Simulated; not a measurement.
**GePd: what each run costs**

Cell: 8 atoms, space group Pnma, a = 5.782 Å, b = 3.481 Å, c = 6.259 Å, α = 90.00°, β = 90.00°, γ = 90.00°.

All runs are DFT with the program on 1 thread of Intel Xeon Platinum 8488C (Sapphire Rapids) (x86_64; 16 cores open to the job, memory cap 3.0 GiB, no GPU), a shared host.

(1) Rank the runs by wall time, shortest first.
A. single point at relaxed positions, r2SCAN, 500 eV, 8×13×8 k-points, smearing 0.05 eV
B. single point, PBE, 420 eV, 8×13×7 k-points, smearing 0.02 eV
C. relaxation of the ions, PBE, 420 eV, 8×13×8 k-points, smearing 0.05 eV

Answers

(1) B (72 s, 1.1 GiB), A (3.2 min, 1.6 GiB), C (5 min, 1.5 GiB).
